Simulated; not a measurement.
Wanted: the native input for a run.

```yaml
Task: band structure
Functional: HSE06
Potentials_or_basis: built-in PAW
Cutoff: "420 eV (not typed: the program's choice for these potentials)"
k_mesh: 6 × 6 × 6
Occupations: fermi-dirac, width 0.05 eV
Spin: no spin polarisation
Path: "[[\"G\", \"L\", \"B1\"], [\"B\", \"Z\", \"G\", \"X\"], [\"Q\", \"F\", \"P1\", \"Z\"], [\"L\", \"P\"]]"
Points_for_each_segment_of_the_path: 4
```

BiTe3:

```
Bi Te
1.0
     2.15840    1.24615    8.29153
    -2.15840    1.24615    8.29153
     0.00000   -2.49230    8.29153
Bi Te
1 3
Direct
  0.60743 0.60743 0.60743
  0.19482 0.19482 0.19482
  0.02272 0.02272 0.02272
  0.77652 0.77652 0.77652
```

The cell comes from a database or a generator and needn't be the stable form of this composition.

The input as run:

input

```
crystal:
  lattice:
    - [2.1583991894, 1.246152353, 8.2915284248]
    - [-2.1583991894, 1.246152353, 8.2915284248]
    - [0.0, -2.492304706, 8.2915284248]
  atoms:
    - { symbol: Bi, position: [0.607435, 0.607435, 0.607435] }
    - { symbol: Te, position: [0.19482, 0.19482, 0.19482] }
    - { symbol: Te, position: [0.022723, 0.022723, 0.022723] }
    - { symbol: Te, position: [0.776523, 0.776523, 0.776523] }
hamiltonian:
  xc: hse06
  pseudopotentials: { kind: paw }
kpoints:
  mp_grid: { grid: [6, 6, 6] }
  band_path:
    path:
      - [[0.0, 0.0, 0.0], [0.5, 0.0, 0.0], [0.5, 0.181725171, -0.181725171]]
      - [[0.818274829, 0.5, 0.181725171], [0.5, 0.5, 0.5], [0.0, 0.0, 0.0], [0.3408625855, 0.0, -0.3408625855]]
      - [[0.6591374145, 0.3408625855, 0.0], [0.5, 0.5, 0.0], [0.6591374145, 0.6591374145, 0.181725171], [0.5, 0.5, 0.5]]
      - [[0.5, 0.0, 0.0], [0.818274829, 0.3408625855, 0.3408625855]]
    npoints: 4
scf:
  occupations: { method: fermi_dirac, width: 0.05 }
  n_extra_bands: 10
output:
  forces: true
  stress: true
  eigenvalues: true
  fatbands: false
```

It gave:

- Pressure: -1.9 GPa
- Largest force: 0.168 eV/Å
- Band gap on the k mesh: none (metal or under the smearing width)

Caveat: spin-orbit coupling is left out, which moves the levels of the heavy elements; the PAW data sets come from PBE, with cores solved anew for the run's functional, which leaves a small shift of forces and pressure; the thresholds are loose for stress.

Run time: 4.8 min on 1 × NVIDIA H100 80GB HBM3 with 2 threads of AMD EPYC 7R13 Processor (Zen 3), on a shared host, peak memory 6.3 GiB.
